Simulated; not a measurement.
A run of the program is set up as follows.

Contents of input.yaml:

```yaml
crystal:
  lattice:
    - [3.158743, 0.0, 0.0]
    - [0.0, 3.158743, 0.0]
    - [0.0, 0.0, 4.459663]
  atoms:
    - { symbol: Zr, position: [0.0, 0.0, 0.0] }
    - { symbol: Ti, position: [0.5, 0.5, 0.5] }
    - { symbol: "N", position: [0.5, 0.5, 0.0] }
    - { symbol: "N", position: [0.0, 0.0, 0.5] }
hamiltonian:
  xc: r2scan
  pseudopotentials: { kind: paw }
kpoints:
  mp_grid: { grid: [8, 8, 6] }
  band_path:
    path:
      - [[0.0, 0.0, 0.0], [0.0, 0.5, 0.0], [0.5, 0.5, 0.0], [0.0, 0.0, 0.0], [0.0, 0.0, 0.5], [0.0, 0.5, 0.5], [0.5, 0.5, 0.5], [0.0, 0.0, 0.5]]
      - [[0.0, 0.5, 0.0], [0.0, 0.5, 0.5]]
      - [[0.5, 0.5, 0.0], [0.5, 0.5, 0.5]]
    npoints: 14
scf:
  occupations: { method: fermi_dirac, width: 0.05 }
  n_extra_bands: 10
output:
  forces: true
  stress: true
  eigenvalues: true
  fatbands: false
  write_density: true
  write_potential: true
  elf: true
  volumetric_format: npy
```

Potentials or basis: built-in PAW.

Command:

```bash
$ dft run input.yaml --threads 2 --pin off --max-ram 5632MiB --backend cpu --events-out ev --progress --plain --runs-dir out
```

Problem. What does it give for the band gap on the k mesh?

Solution. None (metal or under the smearing width).

Problem. What does it give for the pressure?

Solution. -4.6 GPa.

Stress tensor (GPa, compression positive):
```
-4.83  0.00  0.00
 0.00 -4.83  0.00
 0.00  0.00 -4.28
```

Caveat: the PAW data sets come from PBE, with cores solved anew for the run's functional, which leaves a small shift of forces and pressure.

A run of the r2SCAN band structure behind this (4 atoms in its input) took 9.3 s of wall time on 2 threads of Arm Neoverse V1, with a peak memory of 0.48 GiB. The host was shared with other jobs. The program was a development build.
